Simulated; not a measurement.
Runs of the program on KTaO3. It takes space group Pm-3m (No. 221, cubic). Conventional cell: a = 3.988 Å, b = 3.988 Å, c = 3.988 Å, α = 90.00°, β = 90.00°, γ = 90.00°. Around Ta (site symmetry m-3m) lie 6 O at 1.99 Å. K (site symmetry m-3m) is surrounded by 12 O at 2.82 Å. O (site symmetry 4/mmm) has 2 Ta at 1.99 Å as nearest neighbours.

```tsv
level	gap on the mesh (eV)	pressure (GPa)
PBEsol	2.20	-0.4
PBE	2.29	5.5
LDA	(b)	-5.5
r2SCAN	2.70	(a)
```

Alike in all rows: task band structure; potentials or basis all-electron LAPW, scalar-relativistic; no spin polarisation; cell as given; k mesh 7 × 7 × 7; cutoff (eV) 432; smearing fermi-dirac 0.05 eV; basis error allowed 0.002 eV/atom.

Task: Estimate the missing entries.

Result: (a) 0.3; (b) 2.14.

Caveats: spin-orbit coupling is left out, which moves the levels of the heavy elements.

A k mesh can miss the band edges, and the runs leave out spin-orbit coupling on Ta.

Timing: 4 timed runs behind this (inputs of 5 atoms) took 24 to 30 s of wall time each, on 4 threads of Intel Xeon at 2.5 GHz (Skylake/Cascade Lake). The hosts were shared, so the times are rough. The program was a development build.
